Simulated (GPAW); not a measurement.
MgSe in GPAW: the effect of target pressure

MgSe:

```
Se Mg
1.0
     0.00000    2.72550    2.72550
     2.72550    0.00000    2.72550
     2.72550    2.72550    0.00000
Se Mg
1 1
Cartesian
  2.7255 2.7255 2.7255
  0.0000 0.0000 0.0000
```

Alike in all runs:

* Program: GPAW 26.7.0
* Task: relaxation of cell and atoms
* Functional: PBEsol
* Potentials or basis: PAW data sets generated in the run's folder for this functional
* Cutoff: 800 eV
* Basis: pw
* k mesh: 8 × 8 × 8
* Occupations: fermi-dirac, width 0.05 eV
* Spin: no spin polarisation

Each run relaxes the cell or the atoms first.

```csv
target pressure,target pressure,relaxed volume (Å³/atom),gap on the mesh (eV)
0 GPa,-,20.25,1.78
2 GPa,2 GPa,19.66,1.82
5 GPa,5 GPa,18.94,1.88
10 GPa,10 GPa,17.97,1.96
20 GPa,20 GPa,?,?
30 GPa,30 GPa,15.52,2.17
```

Task: What does the run with target pressure 20 GPa give?

Result: Relaxed volume 16.54 Å³/atom; gap on the mesh 2.08 eV.

Worked out: In Murnaghan's law V^(-B') rises as a straight line in P. The other rows fit best with B' = 3.7, V0 = 20.24 Å³/atom and B0 = 66 GPa, which gives 16.53 Å³/atom at 20 GPa, against the run's 16.54. A parabola through the other rows of the gap on the mesh, of slope 0.0104 eV per GPa there, gives 2.09 eV, against the run's 2.08.

Caveats: the real-space grid changes only in steps as the cell moves; the volume moved by over 15 % at a fixed basis, so the end points are rough (some runs); the relaxation stopped at its first step, so nothing moved (some runs).

A k mesh can miss the band edges.

Time and hardware: 6 timed runs behind this (PBEsol cell relaxation; inputs of 2 atoms) took 25 to 82 s of wall time each (median 70 s), on one thread of Arm Neoverse V1. The hosts were shared with other jobs.
